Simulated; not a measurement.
Ir: the effect of functional

The system is Ir.

```
CELL_PARAMETERS angstrom
2.69521 0.00000 0.00000
-1.34761 2.33412 0.00000
0.00000 0.00000 4.37120
ATOMIC_POSITIONS crystal
Ir 0.33333 0.66667 0.25000
Ir 0.66667 0.33333 0.75000
```

This isn't the form of Ir at room conditions, which is fcc.

The cell isn't the ideal one: volume scaled by 0.94.

Alike in all runs:

```yaml
Program: an electronic-structure code
Task: single point
Potentials_or_basis: all-electron LAPW, scalar-relativistic
Cutoff: 291 eV (chosen from the basis error)
Basis_error_allowed: 0.001 eV/atom
k_mesh: 11 × 11 × 6
Occupations: fermi-dirac, width 0.05 eV
Spin: no spin polarisation
```

| functional | pressure (GPa) |
| --- | --- |
| LDA | 4.7 |
| PBEsol | 10.8 |
| r2SCAN | ? |

Problem. What does the run with functional r2SCAN give?

Solution. Pressure 15.4 GPa.

Timing: 3 timed runs behind this (inputs of 2 atoms) needed 31 to 40 s of wall time each, on one thread of Intel Xeon at 2.7 GHz. The hosts were shared, and the program was a development build.
